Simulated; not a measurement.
Crystal: TaCuN2.

```
Ta Cu N
1.0
     1.56800    0.90529    5.81267
    -1.56800    0.90529    5.81267
     0.00000   -1.81057    5.81267
Ta Cu N
1 1 2
Direct
  0.50000 0.50000 0.50000
  0.00000 0.00000 0.00000
  0.88100 0.88100 0.88100
  0.11900 0.11900 0.11900
```

Base run:

| Item | Value |
| --- | --- |
| Program | unnamed code |
| Functional | PBEsol |
| Potentials or basis | built-in PAW |
| Cutoff | 420 eV |
| Density cutoff | 1680 eV |
| k mesh | 10 × 10 × 10 |
| Occupations | fermi-dirac, width 0.05 eV |
| Spin | no spin polarisation |
| Hubbard terms | Cu d U = 4 eV, Ta d U = 4 eV |

Its results: band gap on the k mesh 1.21 eV, indirect (least direct gap 1.86 eV); pressure 21.5 GPa; largest force 6.245 eV/Å.

**Question.** The run is repeated on the same cell with these changes: hubbard terms from Cu d U = 4 eV, Ta d U = 4 eV to Cu d U = 1 eV, Ta d U = 1 eV. What comes out?

**Answer.** Band gap on the k mesh 1.02 eV, indirect (least direct gap 1.59 eV); pressure 18.5 GPa; largest force 6.368 eV/Å.

Caveats: the k mesh misses the band edges, so the gap on the mesh is wider than the one along the path; spin-orbit coupling is left out, which moves the levels of the heavy elements; the PAW data sets come from PBE, with cores solved anew for the run's functional, which leaves a small shift of forces and pressure; forces of over 1 eV/Å show positions far from the minimum, so gaps and moduli don't describe the material at rest.

Not every run made on this cell is shown here.

Cost: of two timed runs behind this (PBEsol+U band structure; inputs of 4 atoms), the shorter took 12 s of wall time and the longer 13 s, on 2 threads of Arm Neoverse V1. Launch command: `dft run input.yaml --threads 2 --pin off --max-ram 5632MiB --backend cpu --events-out ev --progress --plain --runs-dir out`. The hosts were shared, so the times are rough. The program was a development build.
